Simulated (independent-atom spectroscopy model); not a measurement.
Simulated for a thin foil from relativistic binary-encounter-Bethe cross sections with tabulated yields, Coster-Kronig feeding and branching; no absorption or detector response. Only a fixed set of main lines is modelled (Kα, Kβ; from Sc Lℓ, Lη, Lα, Lβ1-4,6,15, Lγ1-3; from Gd Mα and Mβ, which are rough), and Siegbahn partners within 80 eV are merged at their weighted mean. Lines under 0.5 % are left out. Conditions: 200 keV beam, spectrum up to 40 keV.

**Question.** Every element of the compound shows at least one peak. Which elements are present, and in what ratio?

```tsv
energy (keV)	relative intensity
2.307	100.0
2.464	6.2
2.634	2.1
2.806	0.62
2.905	2.0
2.984	55.0
3.112	0.62
3.151	20.9
3.223	5.1
3.286	54.7
3.348	5.0
3.487	21.4
3.520	2.0
3.559	5.6
3.714	6.0
3.747	0.93
3.922	2.4
4.160	1.1
21.990	6.5
22.163	12.2
24.002	5.7
24.210	10.7
24.932	3.3
25.456	0.57
27.263	3.0
27.863	0.55
```

In this model the signal per atom, relative to the largest, is 0.908 for the peak at 2.307, 1.00 for the peak at 2.984, 0.994 for the peak at 3.286.

**Answer.** InAgS₂. Assignments: 2.307 S Kα1,2, 2.464 S Kβ1,3, 2.634 Ag Lℓ, 2.806 Ag Lη, 2.905 In Lℓ, 2.984 Ag Lα1,2, 3.112 In Lη, 3.151 Ag Lβ1, 3.223 Ag Lβ3,4, 3.286 In Lα1,2, 3.348 Ag Lβ2,15, 3.487 In Lβ1, 3.520 Ag Lγ1, 3.559 In Lβ3,4, 3.714 In Lβ2,15, 3.747 Ag Lγ2,3, 3.922 In Lγ1, 4.160 In Lγ2,3, 21.990 Ag Kα2, 22.163 Ag Kα1, 24.002 In Kα2, 24.210 In Kα1, 24.932 Ag Kβ1,3, 25.456 Ag Kβ2, 27.263 In Kβ1,3, 27.863 In Kβ2. Intensity over signal per atom gives S 100.0/0.908 ≈ 110, Ag 55.0/1.00 ≈ 55, In 54.7/0.994 ≈ 55, in the ratio 2 : 1 : 1.
